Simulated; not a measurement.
This input for TaS₂ was spoiled on purpose:

```yaml
crystal:
  lattice:
    - [3.378130140306, 2.886754070503e-11, 0.0]
    - [-1.689065070178, 2.92554651878, 0.0]
    - [0.0, 0.0, 6.8022197117]
  atoms:
    - { symbol: Ta, position: [0.0, 0.0, 0.0], spin: 1.0, spin_axis: [0.0, 0.0, 1.0] }
    - { symbol: S, position: [0.3333333333333, 0.6666666666667, 0.2252696732] }
    - { symbol: S, position: [0.6666666666667, 0.3333333333333, 0.7747303268] }
basis:
  ecutwfc: 420
  ecutrho_ratio: 1
kpoints:
  mp_grid: { grid: [12, 12, 6] }
hamiltonian:
  xc: pbe
scf:
  occupations: { method: gaussian, width: 0.05 }
  max_iter: 50
output:
  forces: true
  stress: true
magnetization:
  noncollinear: true
  spin_orbit: true
```

Launched as:
```sh
dft run input.yaml --threads 4 --pin off --max-ram 7168MiB --backend cpu --events-out ev --progress --plain --runs-dir out
```

Question: What is wrong with it?

Answer: A density cutoff of only 1 times the waves' cutoff, where the density, a product of two waves, needs 4 times. Against the sound input: basis.ecutrho_ratio: 4 → 1 (the cap on iterations is only a precaution).

What the program printed:

```
Warning: basis.ecutrho_ratio = 1 (ecutrho = 420 eV) is below the records' recommended 1680 eV
Warning: output.stress: scf.convergence.dr2_threshold = 1e-7 eV (the SCF's general default) is looser than the 3e-10 eV advised for a printed stress (1e-10 eV for each atom of the cell: 3). What an SCF threshold leaves in a stress goes as its square root, and in the free energy as the threshold itself, and one threshold admits the most on a small cell: of the crystals measured, under no hybrid fun
```

SCF trace (energy estimate counted from the last row):
```
iteration  ΔE (eV)  density residual (eV)   M (μB)
        1   -0.406                 1.91e0  2.31e-1
        2   -0.273                 1.31e0  2.00e-1
        3   -0.013                1.62e-1  1.73e-1
        4   -0.005                7.73e-2  1.57e-1
        5    0.010                1.68e-2  1.37e-1
        6    0.010                3.49e-3  1.18e-1
        7    0.007                1.28e-3  1.00e-1
        8  4.8e-03                7.78e-4  8.57e-2
        9  9.2e-04                6.04e-5  2.82e-2
       10  5.1e-04                1.62e-5  1.04e-2
       11  1.0e-06                6.29e-6  6.70e-4
       12  1.0e-06                1.10e-6  6.12e-5
       13    0.000                9.57e-8  1.65e-4
       14    0.000                1.86e-8  9.71e-5
       15    0.000               8.21e-10  1.03e-5
       16    0.000               3.50e-11  2.27e-6
```

```
SCF 1 converged in 16 iterations: F = -11762.249198 eV  dr2 = 3.50e-11
SCF converged after 16 iterations
Magnetization: |M| = 0.0000 μB,  M = ( 0.0000, +0.0000,  0.0000) μB
Absolute magnetization: 0.0000 μB (∫|m|, with the PAW one-centre terms)
  site 0: m = ( 0.0000, +0.0000,  0.0000) μB, |m| = 0.0000 μB  (R = 1.02 Å)
  site 1: m = (+0.0000,  0.0000, +0.0000) μB, |m| = 0.0000 μB  (R = 1.02 Å)
  site 2: m = ( 0.0000, +0.0000, +0.0000) μB, |m| = 0.0000 μB  (R = 1.02 Å)
Free energy (F): -11762.249198 eV
E sigma→0 (E₀):  -11762.248151 eV
Entropy (-TS):   -0.002094 eV (-0.698 meV/atom)
Fermi energy:    8.341308 eV
--- Forces (eV/Å), atoms counted from 1 ---
  atom   1  Ta     0.00000000     0.00000000     0.00000000
  atom   2  S      0.00000000     0.00000000    -0.04176089
  atom   3  S      0.00000000     0.00000000     0.04176089
--- Stress (GPa, compression-positive) ---
        2.260596       0.000000       0.000000
        0.000000       2.260596       0.000000
        0.000000       0.000000       2.336722
  P = ⅓ Tr σ = 2.2860 GPa (22.860 kbar)
settings of this run that can trade accuracy for cost: basis.ecutrho_ratio < 4. Do not mix this run's numbers with those of runs without the same settings; the input reference describes each key
```

The run converged all the same; its warnings (cutoff below recommended) point to the fault. Its energy lies -62 meV/atom from the sound one. Run time: 24 s on 4 threads of Arm Neoverse V1, on a shared host, peak memory 0.76 GiB. The run before the change (PBE with spin–orbit coupling, 420 eV, 12×12×6 mesh) gave:

```tsv
run	P (GPa)	gap on the mesh (eV)	cell moment (μB)	largest force component (eV/Å)
sound	0.0	metal	0.00	0.000
spoiled	2.3	metal	0.00	0.042
```

The two runs also differ in their start: the sound one had the moments 0.05, 0.00, 0.00 μB typed, and went on from the state of an earlier run.

The chain of runs began from a cell as deposited in COD, expanded in volume. The relaxation kept the space group but changed the cell's proportions, one axis by 10 % at equal volume, so the results may not describe the measured structure.

Of that run: The starting moments died out; a magnetic state reached from other starts isn't excluded. The structure is built of weakly bound layers, and this functional has no dispersion term, so their spacing and all that hangs on it (volume, the soft elastic constants, low modes, dielectric constants) are poorly given.
